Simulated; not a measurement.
Put BP in Fm-3m (No. 225): B on 4b; P on 4a. A trial structure of BP was built thus: species swapped into a database cell of WN, with P on the W sites and B on the N sites.

These are results of DFT PBE, scalar-relativistic, plane waves, PAW, not measurements. Cutoff 420 eV, Γ-centred mesh, Gaussian smearing, no spin polarisation.

The zero of energy is the elements' standard structures at the same level; no fitted shifts are applied. The references include black phosphorus.

Question: Give the relaxed lattice parameters and positions.

Answer:

Space group Fm-3m (No. 225). a = 4.321 Å, b = 4.321 Å, c = 4.321 Å, α = 90.00°, β = 90.00°, γ = 90.00°
```
atom  site  symmetry       x       y       z
   B    4b      m-3m  0.5000  0.0000  0.0000
   P    4a      m-3m  0.0000  0.0000  0.0000
```

It has the rock salt type. B is surrounded by 6 P at 2.16 Å; P is surrounded by 6 B at 2.16 Å.

Question: And its energy and gap?

Answer: The formation energy is +0.63 eV/atom and the gap on the 22×22×22 mesh of the 2-atom cell is 0 eV (a metal). It can't be a ground state, since the elements alone are lower.

The last run used Gaussian smearing of 0.10 eV. The reference form of P is held partly by dispersion forces, which this level lacks. A structure relaxed within its symmetry needn't be a true minimum. Another cell of BP relaxed alike, in F-43m (a cell as deposited in COD), lies 1.06 eV/atom lower, so this cell isn't the stable form at this level.

Wall-clock times with 2 atoms in the input, where recorded: PBE single point, 0.35 s; PBE cell relaxation (3 runs), 1.2 to 7.5 s each. They ran on one thread of AMD EPYC 9R45 (Zen 5). Launch command: `dft run input.yaml --threads 1 --pin off --max-ram 2560MiB --backend cpu --events-out ev --progress --plain --runs-dir out`. The times give a sense of scale, and aren't a controlled comparison. The hosts were shared with other jobs. The program was a development build.
